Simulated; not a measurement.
# Rb2ZnF4: the band gap up the ladder of functionals

The task here is to estimate one member of a computed series from the others.

Program: an electronic-structure code. PAW datasets, plane waves. Computed at 0 K without zero-point motion; spin polarisation is off.

## The cell

The cell was relaxed beforehand with r2SCAN.

Space group I4/mmm (No. 139), tetragonal; conventional cell a = 4.132 Å, c = 13.671 Å, 16.67 Å³ an atom. Rb has 9 F at 2.83–2.92 Å; Zn has 6 F at 2.01–2.07 Å; F has 1 Zn at 2.01 Å and 5 Rb at 2.83–2.92 Å; F has 2 Zn at 2.07 Å and 4 Rb at 2.87 Å.

Coordinates:

```cif
data_structure
_symmetry_space_group_name_H-M 'I4/mmm'
_symmetry_Int_Tables_number 139
_cell_length_a 4.1318
_cell_length_b 4.1318
_cell_length_c 13.6705
_cell_angle_alpha 90.000
_cell_angle_beta 90.000
_cell_angle_gamma 90.000
_cell_volume 233.38
loop_
_atom_site_label
_atom_site_type_symbol
_atom_site_symmetry_multiplicity
_atom_site_Wyckoff_symbol
_atom_site_fract_x
_atom_site_fract_y
_atom_site_fract_z
_atom_site_occupancy
Rb1 Rb 4 e 0.00000 0.00000 0.35386 1
Zn1 Zn 2 a 0.00000 0.00000 0.00000 1
F1 F 4 e 0.00000 0.00000 0.14690 1
F2 F 4 c 0.00000 0.50000 0.00000 1
```

The first run:

input.yaml

```yaml
crystal:
  lattice:
    - [-2.0658817446, 2.0658817446, 6.835271156]
    - [2.0658817446, -2.0658817446, 6.835271156]
    - [2.0658817446, 2.0658817446, -6.835271156]
  atoms:
    - { symbol: Rb, position: [0.3538617831, 0.3538617831, 0.0] }
    - { symbol: Rb, position: [0.6461382169, 0.6461382169, 0.0] }
    - { symbol: Zn, position: [0.0, 0.0, 0.0] }
    - { symbol: F, position: [0.1468974745, 0.1468974745, 0.0] }
    - { symbol: F, position: [0.8531025255, 0.8531025255, 0.0] }
    - { symbol: F, position: [0.5, 0.0, 0.5] }
    - { symbol: F, position: [0.0, 0.5, 0.5] }
kpoints:
  mp_grid: { grid: [8, 8, 8] }
  band_path:
    path:
      - [[0.0, 0.0, 0.0], [1.583603875667e-17, 3.790484101713e-17, 0.5], [0.25, 0.25, 0.25], [5.006729428642e-17, 0.5, -1.472779782571e-17], [0.0, 0.0, 0.0], [0.5, 0.5, -0.5], [0.2728370198343, 0.7271629801657, -0.2728370198343]]
      - [[-0.2728370198343, 0.2728370198343, 0.2728370198343], [0.0, 0.0, 0.0]]
      - [[1.583603875667e-17, 3.790484101713e-17, 0.5], [-0.04567403966859, 0.04567403966859, 0.5]]
      - [[0.5, 0.5, -0.04567403966859], [0.5, 0.5, -0.5]]
    npoints: 10
hamiltonian:
  xc: pbe
scf:
  occupations: { method: fermi_dirac, width: 0.02 }
  n_extra_bands: 5
output:
  forces: true
  stress: true
  eigenvalues: true
```

On the command line:

```bash
$ dft run input.yaml --threads 4 --pin off --max-ram 5529MiB --backend cpu --events-out ev --progress --plain --runs-dir out
```

Among the steps run: PBE bands along the symmetry lines; Single point with r2SCAN; HSE06 at the same geometry; PBE+SOC at the same geometry; PBE0 at the same geometry.

One of the session's tables, all rows but one given; the rest of the session is left out.

```
  level  gap (eV)
    PBE      4.45
 r2SCAN      5.16
  HSE06         ?
PBE+SOC      4.45
   PBE0      7.55
```

Estimate the missing values for HSE06.

**Answer.** gap (eV): 6.79. In the column «gap (eV)» it lies between r2SCAN (5.16) and PBE0 (7.55).

Meshes: PBE 8×8×8, r2SCAN 8×8×8, HSE06 6×6×6, PBE+SOC 8×8×8, PBE0 6×6×6

In words: PBE+SOC gives the least gap, 4.45 eV, and PBE0 the largest, 7.55 eV. Against HSE06, PBE is short by 2.34 eV, at 66 % of it, and r2SCAN 76 %. PBE0 lies 0.75 eV above HSE06, which differs from it by screening the long-range exchange.

Limits of these values: Warnings in the runs' records: stress scf threshold loose, stress exchange threshold loose.

Timing: 5 timed runs behind this (inputs of 7 atoms) needed 2.8 s to 3.2 min of wall time each (median 18 s), on 4 threads of Intel Xeon 6975P-C (Granite Rapids). For example: PBE band structure, 2.8 s; r2SCAN single point, 4.7 s; HSE06 single point, 3 min; PBE0 single point, 3.2 min. The times give a sense of scale, and aren't a controlled comparison. The hosts were shared, and the program was a development build.
